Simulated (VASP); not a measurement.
A run of VASP 6.6.1 is set up as follows.

The input INCAR:

```
SYSTEM = BaO
  PREC = Accurate
  ENCUT = 520
  EDIFF = 1E-6
  ISMEAR = 0
  SIGMA = 0.05
  LREAL = .FALSE.
  LASPH = .TRUE.
  NELM = 100
  ALGO = Normal
  ISIF = 2
  LWAVE = .FALSE.
  LCHARG = .FALSE.
  NBANDS = 24
```

File KPOINTS:

```
Automatic mesh
0
G
  9 9 6
  0 0 0
```

POSCAR

```
BaO
1.0
    4.3815000000      0.0000000000      0.0000000000
   -2.1907500000      3.7944903067      0.0000000000
    0.0000000000      0.0000000000      5.4599519773
Ba O
2 2
Direct
    0.6666666667      0.3333333333      0.4375743965
    0.3333333333      0.6666666667      0.9375743965
    0.6666666667      0.3333333333      0.9374256035
    0.3333333333      0.6666666667      0.4374256035
```

Potentials or basis: VASP PAW LDA potentials, release 64 (Ba_sv, O).

Command:

```sh
$ cat potpaw_LDA.64/Ba_sv/POTCAR potpaw_LDA.64/O/POTCAR > POTCAR
$ mpirun -np 1 vasp_std > vasp.out
```

Task: What does it give for the pressure?

Result: 4.4 GPa.

Task: Estimate the band gap on the k mesh.

Result: 1.91 eV, direct.

Stress tensor (GPa, compression positive):
```
5.03 0.00 0.00
0.00 5.03 0.00
0.00 0.00 3.16
```

Caveat: spin-orbit coupling is left out, which moves the levels of the heavy elements; an odd mesh through Γ misses points on the zone boundary, where band edges often lie.

The LDA single point behind this (4 atoms in its input) took 96 s (wall time) on one MPI rank of Intel Xeon Platinum 8488C (Sapphire Rapids). The host was shared, so the time is rough.
